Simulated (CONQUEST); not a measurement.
# Na (P6_3/mmc) in CONQUEST: a series of runs

One crystal, Na, is run at these levels: RPBE, LDA, revPBE; tasks: band structure.

Everything below comes from runs of CONQUEST 1.3. Logs are shortened: lines on timing, memory, paths and dates and some standing lists are left out, and cuts for length are marked.

**1. The crystal as given**

The structure is hexagonal, space group P6_3/mmc (No. 194). The conventional cell has a = 3.767 Å, b = 3.767 Å, c = 6.154 Å, α = 90.00°, β = 90.00°, γ = 120.00°. Around Na (site symmetry -6m2) lie 12 Na at 3.77 Å.

This isn't the form of Na at room conditions, which is bcc.

**2. Band structure, RPBE, collinear spin, ferrimagnetic start**

Input file Conquest_input:

```
IO.Title Na
IO.Coordinates coords.dat
IO.FractionalAtomicCoords T
IO.Iprint 2
IO.Iprint_init 1
General.NumberOfSpecies 2
General.PseudopotentialType hamann
General.FunctionalType 103
General.DifferentFunctional T
AtomMove.TypeOfRun static
AtomMove.FullStress T
Grid.GridCutoff 80
DM.SolutionMethod diagon
Diag.MPMesh F
Diag.kT 0.00183747
minE.SCTolerance 1e-6
SC.MaxIters 100
Spin.SpinPolarised T
Spin.FixSpin F
SC.LinearMixingFactor 0.3
SC.MaxPulay 8
minE.SelfConsistent F
General.LoadRho T
Diag.KspaceLines T
Diag.NumKptLines 12
Diag.NumKpts 10
IO.writeDOS T
%block ChemicalSpeciesLabel
1 22.990 Na_1
2 22.990 Na_2
%endblock
%block Na_1
Atom.SpinNeUp 4.7500
Atom.SpinNeDn 4.2500
%endblock
%block Na_2
Atom.SpinNeUp 4.3750
Atom.SpinNeDn 4.6250
%endblock
%block Diag.KpointLines
0.000000 0.000000 0.000000
0.500000 0.000000 0.000000
0.500000 0.000000 0.000000
0.500000 0.500000 0.000000
0.500000 0.500000 0.000000
0.000000 0.500000 0.000000
0.000000 0.500000 0.000000
0.000000 0.000000 0.000000
0.000000 0.000000 0.000000
0.000000 0.000000 0.500000
0.000000 0.000000 0.500000
0.500000 0.000000 0.500000
0.500000 0.000000 0.500000
0.500000 0.500000 0.500000
0.500000 0.500000 0.500000
0.000000 0.500000 0.500000
0.000000 0.500000 0.500000
0.000000 0.000000 0.500000
0.000000 0.500000 0.000000
0.000000 0.500000 0.500000
0.500000 0.000000 0.500000
0.500000 0.000000 0.000000
0.500000 0.500000 0.000000
0.500000 0.500000 0.500000
%endblock
```

Input file coords.dat:

```
    7.1185983115     0.0000000000     0.0000000000
    0.0000000000    11.6293745709     0.0000000000
    0.0000000000     0.0000000000    12.3297739539
4
  0.0000000000   0.7500000000   0.3333333330 1 T T T
  0.5000000000   0.7500000000   0.8333333330 2 T T T
  0.0000000000   0.2500000000   0.6666666670 1 T T T
  0.5000000000   0.2500000000   0.1666666670 2 T T T
```

Input file Conquest_input (of the self-consistent run):

```
IO.Title Na
IO.Coordinates coords.dat
IO.FractionalAtomicCoords T
IO.Iprint 2
IO.Iprint_init 1
General.NumberOfSpecies 2
General.PseudopotentialType hamann
General.FunctionalType 103
General.DifferentFunctional T
AtomMove.TypeOfRun static
AtomMove.FullStress T
Grid.GridCutoff 80
DM.SolutionMethod diagon
Diag.MPMesh T
Diag.GammaCentred T
Diag.MPMeshX 7
Diag.MPMeshY 5
Diag.MPMeshZ 4
Diag.kT 0.00183747
minE.SCTolerance 1e-6
SC.MaxIters 100
IO.AtomChargeOutput T
Spin.SpinPolarised T
Spin.FixSpin F
SC.LinearMixingFactor 0.3
SC.MaxPulay 8
IO.DumpChargeDensity T
IO.DumpTotPot T
%block ChemicalSpeciesLabel
1 22.990 Na_1
2 22.990 Na_2
%endblock
%block Na_1
Atom.SpinNeUp 4.7500
Atom.SpinNeDn 4.2500
%endblock
%block Na_2
Atom.SpinNeUp 4.3750
Atom.SpinNeDn 4.6250
%endblock
```

Potentials or basis: PseudoDojo NC PBE, DZP, grid cutoff 80 Ha.

On the command line:

```bash
> Conquest   # self-consistent run
> Conquest   # the run along the path, in the same folder
```

Standard output:

```text
Simulation cell dimensions:     7.1186 a0 x    11.6294 a0 x    12.3298 a0

      Atomic coordinates (a0)
         Atom         X         Y         Z  Species
            1    0.0000    8.7220    4.1099        1
            2    3.5593    8.7220   10.2748        2
            3    0.0000    2.9073    8.2198        1
            4    3.5593    2.9073    2.0550        2
    Using
        This calculation includes non-local pseudopotentials,
         with a maximum core radius of     10.45701571

    Job title: Na
    Job to be run: static calculation

    Ground state search:
      Support functions represented with PAO basis
      1:1 PAO to SF mapping
      Spin-polarised electrons; population difference free
      Solving for the K matrix using diagonalisation
      Using Fermi-Dirac smearing

    Integration grid size:     32 x   48 x   60

    Integration grid spacing:  0.222 a0 x 0.242 a0 x 0.205 a0

    Number of species:  2
    --------------------------------------------------------
    |   #  mass (au)  Charge (e)  SF Rad (a0)  NSF  Label  |
    --------------------------------------------------------
    |   1     22.990       9.000       10.903    9  Na_1   |
    |   2     22.990       9.000       10.903    9  Na_2   |
    --------------------------------------------------------

    The functional used will be GGA RPBE99

           radial cut-off to be used is taken to be max PAO cut-off radius for this species:   10.457016

           greatest ang. mom. for making density from PAOs:  1

           radial cut-off to be used is taken to be max PAO cut-off radius for this species:   10.457016

           greatest ang. mom. for making density from PAOs:  1
    Minimum blocs/proc is     1440. Maximum blocs/proc is     1440
    set_atom_dens: In set_atomic_density, electrons (spin=1):      18.250000000000
    set_atom_dens: In set_atomic_density, electrons (spin=2):      17.750000000000
 matrix_size & matrix_size_padH =           36          36

    Screened ion int: energy:    -148.921117681826 Ha

          Harris-Foulkes Energy            :      -182.983673037353952 Ha
          GroundState Energy (E-(1/2)TS)   :      -182.984112650193225 Ha
          Free Energy (E-TS)               :      -182.984552263032526 Ha
          DFT Total Energy                 :      -182.988446186404531 Ha
          Total number of electrons        :        36.000136906684034
          Number of electrons spin up      :        18.000019784254857
          Number of electrons spin down    :        18.000117122429181
          Spin polarisation (NeUP - NeDN)  :        -0.000097338174324
      | Number of electrons (u/d)=        18.000020       18.000117
      |* band energy as 2Tr[K.H] =       -43.355456165877122 Ha
      |  screened ion-ion energy =      -148.921117681825621 Ha
      |  Ha correction           =         1.268504431031092 Ha
      |  XC correction           =         8.024396379317695 Ha
      | GS Energy as E-(1/2)TS   =      -182.984112650193225 Ha
      | Free Energy as E-TS      =      -182.984552263032526 Ha
      |* Harris-Foulkes energy   =      -182.983673037353952 Ha
      |* DFT total energy        =      -182.988446186404531 Ha
      |  estimated accuracy      =         0.004773149050578 Ha
    get_E_and_F: Change in energy during last step of electronic optimisation:  0.00000E+00

    BIBLIOGRAPHY: Please consider citing the following references in the conquest.bib file

    CONQUEST:         Bowler2002pt, Miyazaki2004, Nakata2020
    Basis:            Bowler2019
    DM:               Bowler:2006xr
    Pseudopotentials: Hamann2013, Bowler2019
    XC functional:    Hammer1999

    Warnings written to file Conquest_warnings; please check
```

Run time: 5.1 s. Hardware: 1 thread of AMD EPYC 9R45 (Zen 5), shared host; peak memory 0.54 GiB.

What came out:

```yaml
Band_gap_along_the_path: none (metal or under the smearing width)
Net_moment: 0.00 μB per cell
```

Levels at the corners of the path, in eV from the Fermi level:
Spin up:
| point | band 15 | band 16 | band 17 | band 18 | band 19 | band 20 | band 21 | band 22 |
| --- | --- | --- | --- | --- | --- | --- | --- | --- |
| Γ | -25.47 | -25.47 | -3.35 | 0.12 | 0.31 | 0.42 | 0.92 | 3.97 |
| X | -25.47 | -25.47 | -0.66 | -0.66 | 2.69 | 2.69 | 2.91 | 2.91 |
| S | -25.47 | -25.47 | 0.32 | 0.32 | 0.32 | 0.32 | 3.86 | 3.86 |
| Y | -25.48 | -25.48 | -2.33 | -2.33 | 0.94 | 0.94 | 1.54 | 1.54 |
| Γ | -25.47 | -25.47 | -3.35 | 0.12 | 0.31 | 0.42 | 0.92 | 3.97 |
| Z | -25.47 | -25.47 | -2.44 | -2.44 | 1.29 | 1.29 | 1.83 | 1.83 |
| U | -25.47 | -25.47 | 0.12 | 0.12 | 0.31 | 0.31 | 3.97 | 3.97 |
| R | -25.47 | -25.47 | 0.94 | 0.94 | 0.94 | 0.94 | 1.54 | 1.54 |
| T | -25.48 | -25.48 | -1.43 | -1.43 | -1.43 | -1.43 | 6.46 | 6.46 |
| Z | -25.47 | -25.47 | -2.44 | -2.44 | 1.29 | 1.29 | 1.83 | 1.83 |
| Y | -25.48 | -25.48 | -2.33 | -2.33 | 0.94 | 0.94 | 1.54 | 1.54 |
| T | -25.48 | -25.48 | -1.43 | -1.43 | -1.43 | -1.43 | 6.46 | 6.46 |
| U | -25.47 | -25.47 | 0.12 | 0.12 | 0.31 | 0.31 | 3.97 | 3.97 |
| X | -25.47 | -25.47 | -0.66 | -0.66 | 2.69 | 2.69 | 2.91 | 2.91 |
| S | -25.47 | -25.47 | 0.32 | 0.32 | 0.32 | 0.32 | 3.86 | 3.86 |
| R | -25.47 | -25.47 | 0.94 | 0.94 | 0.94 | 0.94 | 1.54 | 1.54 |
Spin down:
```tsv
point	band 16	band 17	band 18	band 19	band 20	band 21
Γ	-25.47	-3.35	0.12	0.31	0.42	0.92
X	-25.47	-0.66	-0.66	2.69	2.69	2.91
S	-25.47	0.32	0.32	0.32	0.32	3.86
Y	-25.48	-2.33	-2.33	0.94	0.94	1.54
Γ	-25.47	-3.35	0.12	0.31	0.42	0.92
Z	-25.47	-2.44	-2.44	1.29	1.29	1.83
U	-25.47	0.12	0.12	0.31	0.31	3.97
R	-25.47	0.94	0.94	0.94	0.94	1.54
T	-25.48	-1.43	-1.43	-1.43	-1.43	6.46
Z	-25.47	-2.44	-2.44	1.29	1.29	1.83
Y	-25.48	-2.33	-2.33	0.94	0.94	1.54
T	-25.48	-1.43	-1.43	-1.43	-1.43	6.46
U	-25.47	0.12	0.12	0.31	0.31	3.97
X	-25.47	-0.66	-0.66	2.69	2.69	2.91
S	-25.47	0.32	0.32	0.32	0.32	3.86
R	-25.47	0.94	0.94	0.94	0.94	1.54
```

Caveat: the box holds several primitive cells, so bands are folded and the points are those of the box's own zone; the basis of atomic orbitals isn't converged, which shifts pressures, moduli and gaps.

(Continued in part 2 of 2.)
